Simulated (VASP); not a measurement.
Wanted: the native input for a VASP 6.6.1 run.

```
Task                   : single point
Functional             : PBE
Potentials or basis    : VASP PAW PBE potentials, release 64 (Sc_sv, S)
Cutoff                 : 520 eV
k mesh                 : 16 × 16 × 16
Occupations            : gaussian, width 0.15 eV
Spin                   : no spin polarisation
Dipole correction      : no
Further INCAR settings : ALGO = Normal; EDIFF = 1e-06; NBANDS = 16
```

The structure of ScS lies in POSCAR:

```
ScS
1.0
    0.0000000000      2.5055100000      2.6217450000
    2.5055100000      0.0000000000      2.6217450000
    2.5055100000      2.5055100000      0.0000000000
Sc S
1 1
Direct
    0.5000000000      0.5000000000      0.5000000000
    0.0000000000      0.0000000000      0.0000000000
```

The cell isn't the ideal one: strain -0.030 along x and y, +0.015 along z, atoms carried along.

One way to write it, as run:

INCAR

```
SYSTEM = ScS
PREC = Accurate ; ENCUT = 520
EDIFF = 1E-6 ; ISMEAR = 0
SIGMA = 0.15 ; LREAL = .False.
LASPH = .True. ; NELM = 100
ALGO = Normal ; ISIF = 2
LWAVE = .False. ; LCHARG = .False.
GGA = PE ; NBANDS = 16
```

KPOINTS

```
regular mesh
0
Gamma
  16 16 16
  0 0 0
```

Potentials or basis: VASP PAW PBE potentials, release 64 (Sc_sv, S).

Command:

```console
$ cat potpaw_PBE.64/Sc_sv/POTCAR potpaw_PBE.64/S/POTCAR > POTCAR
$ mpirun -np 1 vasp_std > vasp.out
```

It gave:

| Property | Result |
| --- | --- |
| Pressure | 9.8 GPa |
| Band gap on the k mesh | none (metal or under the smearing width) |

Run time: 100 s on 1 thread of AMD EPYC 9R45 (Zen 5), with other jobs on the host, peak memory 0.27 GiB.
